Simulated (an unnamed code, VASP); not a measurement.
**Ta2C: VASP beside the unnamed code**

INCAR

```
PREC = Accurate
ENCUT = 520
EDIFF = 1E-7
ISMEAR = -1
SIGMA = 0.05
LREAL = False
LASPH = True
NELM = 60
ALGO = Normal
ISIF = 2
LWAVE = False
LCHARG = False
GGA = PE
NBANDS = 20
```

Contents of KPOINTS:

```
regular mesh
0
Gamma
  10 10 6
```

Contents of POSCAR:

```
Ta2C
1.0
    3.0639232327      0.0000000000      0.0000000000
   -1.5319616163      2.6534353547      0.0000000000
    0.0000000000      0.0000000000      4.8795485618
Ta C
2 1
Direct
    0.6666666667      0.3333333333      0.7479900000
    0.3333333333      0.6666666667      0.2520100000
    0.0000000000      0.0000000000      0.0000000000
```

The input input.yaml:

```yaml
crystal:
  lattice:
    - [3.0639232327, 0.0, 0.0]
    - [-1.5319616163, 2.6534353547, 0.0]
    - [0.0, 0.0, 4.8795485618]
  atoms:
    - { symbol: Ta, position: [0.6666666667, 0.3333333333, 0.74799] }
    - { symbol: Ta, position: [0.3333333333, 0.6666666667, 0.25201] }
    - { symbol: C, position: [0.0, 0.0, 0.0] }
hamiltonian:
  xc: pbe
  pseudopotentials: { kind: paw }
kpoints:
  mp_grid: { grid: [10, 10, 6] }
scf:
  occupations: { method: fermi_dirac, width: 0.05 }
output:
  forces: true
  stress: true
  eigenvalues: true
  write_density: true
  write_potential: true
  elf: true
  volumetric_format: npy
```

Change from the starting cell: volume scaled by 0.96.

Alike in both runs: task single point; functional PBE; k mesh 10 × 10 × 6; occupations fermi-dirac, width 0.05 eV; no spin polarisation.

|  | VASP | unnamed code |
| --- | --- | --- |
| version | VASP 6.6.1 | unnamed code |
| potentials or method | VASP PAW PBE potentials, release 64 (Ta_pv, C) | unnamed-code PAW |
| plane-wave cutoff (eV) | 520 | 420 |
| valence electrons in the cell | 26 | 30 |

The unnamed code gave:

| Item | Value |
| --- | --- |
| gap on the k mesh at the Fermi level (eV) | none |
| pressure (GPa) | 16.9 |
| largest component of the traceless stress (GPa) | 0.28 |
| rms of the force components (eV/Å) | 0.273 |

Problem. Estimate VASP's values.

Solution. gap on the k mesh at the Fermi level (eV): none; pressure (GPa): 17.4; largest component of the traceless stress (GPa): 0.30; rms of the force components (eV/Å): 0.294.

Atom by atom the forces differ by 0.020 eV/Å (rms over components). A gap of «none» marks a metal or a gap that the smearing closes. The two sets of potentials don't hold the same shells in valence.

Spin-orbit coupling is left out, which matters for the levels of Ta.

Time and hardware:

|  | VASP | unnamed code |
| --- | --- | --- |
| wall time | not given | 2.7 s |
| run on | 1 core | 1 thread |
| processor | Intel Xeon Platinum 8488C (Sapphire Rapids) | Intel Xeon at 2.3 GHz |
| launch command | `mpirun -np 1 vasp_std > vasp.out` | `dft run input.yaml --threads 1 --pin off --max-ram 3584MiB --backend cpu --events-out ev --progress --plain --runs-dir out` |

Each time is that of a single run on a shared host, so it is rough. A time includes anything else that the run computed. The unnamed code was a development build.
